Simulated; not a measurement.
## Computed properties of RbH

```
CELL_PARAMETERS angstrom
0.00000 3.01850 3.01850
3.01850 0.00000 3.01850
3.01850 3.01850 0.00000
ATOMIC_POSITIONS crystal
Rb 0.00000 0.00000 0.00000
H 0.50000 0.50000 0.50000
```

Atom numbers follow the list: Rb1, H2.

The cell is COD entry 9008709, as deposited and not checked against the literature; nothing was relaxed.

All numbers are computed: DFT, PBEsol, all-electron LAPW, scalar-relativistic; DFT, PBEsol, PAW with the program's default frozen-core files, scalar-relativistic.

For LAPW: a Γ-centred 9×9×9 k mesh, Fermi–Dirac smearing of 0.01 eV, basis error target 1 meV/atom, no spin polarisation. PAW takes a cutoff of 420 eV at this cell (files made with PBE, cores remade for this functional). The runs share mesh, smearing and spin set-up. Values come from LAPW unless marked.

```
Pressure at this cell                                                                                                  : -0.62 GPa
Band gap                                                                                                               : 2.73 eV, direct at L (0.5, 0.5, 0.5)
Löwdin charges (with 0.05 e of the cell spilling out of the atomic basis, so their sizes and signs hang on that basis) : Rb1 0.65, H2 -0.60 e
Bader charges (from the PAW run)                                                                                       : Rb1 +0.74, H2 -0.74 e
Volume per atom                                                                                                        : 27.50 Å³
```

Timing: of two timed runs behind this (inputs of 2 atoms), the shorter took 4.5 s of wall time and the longer 9.7 s, on one thread of Arm Neoverse V1. Launch command: `dft run input.yaml --threads 1 --pin off --max-ram 3072MiB --backend cpu --events-out ev --progress --plain --runs-dir out`. The hosts were shared with other jobs. The program was a development build.
